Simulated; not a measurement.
HfW$_{2}$ (Fd-3m)

Computed with an electronic-structure code, DFT PBE, scalar-relativistic, plane waves, PAW.

Cutoff 420 eV; k points 8×8×8 on the computed 6-atom cell (Γ-centred); Gaussian smearing, width 0.10 eV; no spin polarisation.

The structure is relaxed at this level of theory with its symmetry kept. Whether it is the stable form of this composition wasn't checked.

```
CELL_PARAMETERS angstrom
0.00000 3.80939 3.80939
3.80939 0.00000 3.80939
3.80939 3.80939 0.00000
ATOMIC_POSITIONS crystal
Hf 0.50000 0.50000 0.50000
Hf 0.75000 0.75000 0.75000
W 0.12500 0.12500 0.12500
W 0.62500 0.12500 0.12500
W 0.12500 0.12500 0.62500
W 0.12500 0.62500 0.12500
```

```
Space group                                                       : Fd-3m (No. 227)
Volume per atom                                                   : 18.43 Å³
Formation energy from the elements' standard states (uncorrected) : -0.164 eV/atom
Kohn–Sham band gap                                                : none (metal)
Density of states at the Fermi level                              : 2.49 states/eV per cell
Löwdin character within 0.5 eV of the Fermi level                 : W 5d 58 %, Hf 5d 28 %, unprojected 7 %
Bulk modulus                                                      : 220 GPa
Its pressure derivative                                           : 3.8
Bader charges (e)                                                 : Hf (2 in the cell) 1.40, W (4 in the cell) -0.70
```

Spin-orbit coupling is left out, which matters for the bands of heavy elements.

Cost: 9 runs of about 7.1 core-minutes in all, on Arm Neoverse N1 (shared hosts).